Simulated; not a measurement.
**TaS2 under changes of volume**

One of the cells (20.191 Å³/atom); the others are scaled copies at fixed shape and fractional positions:

```
Ta S
1.0
     3.33852    0.00000    0.00000
    -1.66926    2.89124    0.00000
     0.00000    0.00000   12.55107
Ta S
2 4
Direct
  0.00000 0.00000 0.75000
  0.00000 0.00000 0.25000
  0.33333 0.66667 0.37347
  0.66667 0.33333 0.87347
  0.66667 0.33333 0.62653
  0.33333 0.66667 0.12653
```

The cell is a database's computed one.

```yaml
Program: an electronic-structure code
Functional: LDA
Potentials_or_basis: JTH PAW LDA
Cutoff: 1290 eV
Density_cutoff: 6450 eV
k_mesh: 9 × 9 × 3
Occupations: fermi-dirac, width 0.05 eV
Spin: no spin polarisation
```

```tsv
volume (Å³/atom)	energy over the lowest point (meV/atom)	pressure (GPa)	largest force (eV/Å)
18.980	2.77	2.7	0.713
19.384	0.00	-0.4	0.354
19.788	4.50	-3.1	0.022
20.191	15.53	-5.6	0.286
20.595	32.41	-7.7	0.571
20.999	?	?	?
21.403	81.35	-11.5	1.079
```

Problem. What does the run at 20.999 Å³/atom give?

Solution. Energy over the lowest point 54.53 meV/atom; pressure -9.7 GPa; largest force 0.835 eV/Å.

Worked out: A Birch-Murnaghan fit of order 3 (a polynomial in V^(-2/3)) to the other rows has its minimum at 19.33 Å³/atom with B0 = V·E''(V) = 140 GPa and B' = 4.3 at fixed shape and positions, which overstates the stiffness. It gives 54.53 meV/atom at 20.999 Å³/atom, against the run's 54.53, and -dE/dV = -9.7 GPa, against -9.7.

Energies are extrapolated to zero smearing.

Caveats: forces of over 1 eV/Å show positions far from the minimum, so gaps and moduli don't describe the material at rest (some runs).

Run times: 7 timed runs behind this (LDA single point; inputs of 6 atoms) took 11 to 15 s of wall time each (median 12 s), on 2 threads of Arm Neoverse V2. Launch command: `dft run input.yaml --threads 2 --pin off --max-ram 5120MiB --backend cpu --events-out ev --progress --plain --runs-dir out`. The hosts were shared, and the program was a development build.
